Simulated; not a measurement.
W$_{3}$N$_{4}$: a sublattice moved along a line

Computed with an electronic-structure code, DFT PBEsol, scalar-relativistic, plane waves, PAW. Settings: plane waves to 420 eV, k-mesh 10×10×10 (Γ-centred), Gaussian smearing 0.15 eV. Spin–orbit coupling is left out, which can shift energies with elements as heavy as these. No spin polarisation. Energies are free energies at this smearing, counted from the undisturbed cell; pressure is positive in compression.

Zero of the scan (relaxed at this level; with this scan's settings it stands at -0.2 GPa; it needn't be the usual structure):

```
W N
1.0
     4.17987    0.00000    0.00000
     0.00000    4.17987    0.00000
     0.00000    0.00000    4.17987
W N
3 4
Cartesian
  2.0899 2.0899 0.0000
  0.0000 2.0899 2.0899
  2.0899 0.0000 2.0899
  2.0899 2.0899 2.0899
  2.0899 0.0000 0.0000
  0.0000 2.0899 0.0000
  0.0000 0.0000 2.0899
```

Every W atom is moved by x along the Cartesian unit vector (0.000, 1.000, 0.000); the cell and all other atoms stay fixed. The cell is metallic on the mesh throughout.

Task: Over the sampled range (-0.5000 to 0.4375), is the undisturbed cell the lowest point?

Result: Yes, every other sampled point lies higher.

The scan:

| x (Å) | ΔE (meV/cell) |
| --- | --- |
| -0.5000 | 7322.3 |
| -0.2500 | 973.9 |
| 0.0000 | 0.0 |
| 0.0625 | 39.6 |
| 0.1250 | 176.9 |
| 0.1875 | 456.6 |
| 0.3125 | 1797.0 |
| 0.3750 | 3039.9 |
| 0.4375 | 4832.1 |

Cost: 9 runs of about 3.9 core-minutes in all, on Intel Xeon Processor @ 2.70GHz (shared hosts).